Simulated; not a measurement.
Al as a substitutional atom in several crystals

Calculated with a plane-wave PAW code (scalar-relativistic, PAW set soft_2), not measured. Atoms are relaxed in small periodic supercells at the host's cell. Formation energies are those of the neutral defect, with atoms from and to the elements' standard states and no corrections; they are left out where an element with a U changes, an open 4f shell is known to end too high at times, atoms moved far or the cell holds a carrier in a band. Distances are those to the atoms of the nearest element, out to 1.25 times the shortest (mean and range); atoms of other elements can lie among them. They are left out where the atom moved off its site or the cell is too small to hold the shell. Moments under 0.05 μB aren't shown.

```
                     host  gap of the host (eV)  method  host atoms  formation energy (eV)              nearest element, host → defect (Å)    notes
  Ga2O3 (group 12), on Ga                   2.2  PBEsol          40                  -2.84  6 O: 2.00 (1.94 to 2.08) → 1.94 (1.89 to 2.00)        c
  TiO2 (group 141), on Ti                   2.1     PBE          30                      –  6 O: 1.96 (1.95 to 2.00) → 1.92 (1.91 to 1.95)      a d
  TiO2 (group 141), on Ti                   2.1  PBEsol          30                      –  6 O: 1.95 (1.93 to 1.98) → 1.91 (1.90 to 1.93)      a d
  Ga2O3 (group 12), on Ga                   2.0     PBE          40                  -2.86  6 O: 2.03 (1.97 to 2.11) → 1.96 (1.91 to 2.03)        c
   GaN (group 186), on Ga                   1.9  PBEsol          36                  -1.73                                4 N: 1.95 → 1.90        a
SrTiO3 (group 221), on Ti                   1.9  PBEsol          35                      –                                6 O: 1.95 → 1.92  a b d e
   GaN (group 186), on Ga                   1.7     PBE          64                  -1.81                                4 N: 1.97 → 1.91        a
   GaP (group 216), on Ga                   1.6     PBE          54                  -0.40                                4 P: 2.38 → 2.38        a
```

Notes: a, atoms kept the symmetry of the start, so a distorted state could lie lower; b, the moment set at the start was not kept; c, one start alone; d, the neutral cell holds a carrier in a band of the host; e, the odd electron ends without a moment, so a state with one unpaired electron may lie lower.

Among the PBE rows the formation energy rises in the order Ga2O3 (group 12), on Ga (-2.86), GaN (group 186), on Ga (-1.81), GaP (group 216), on Ga (-0.40).

Caveats: small cells.

Time and hardware: 37 of the runs behind this took 0.99 s to 1.9 min of wall time each (median 14 s), on 8 threads of various Arm Neoverse processors. Of these: PBEsol single point (4 runs, 30 to 40 atoms), 2.8 to 12 s each; PBEsol cell relaxation (4 runs, 4 to 10 atoms), 2.5 to 31 s each; PBE single point (4 runs, 30 to 64 atoms), 3.7 to 23 s each; PBEsol phonon run (2 runs), 18 to 62 s each; PBE relaxation (5 runs, 30 to 64 atoms), 19 s to 1.9 min each; PBEsol relaxation (5 runs, 30 to 40 atoms), 17 s to 1.7 min each. Launch command: `dft run input.yaml --threads 8 --pin off --max-ram 16384MiB --backend cpu --events-out ev --progress --plain --runs-dir out`. The times give a sense of scale, and aren't a controlled comparison. The machines were shared with other jobs. The program was a development build.
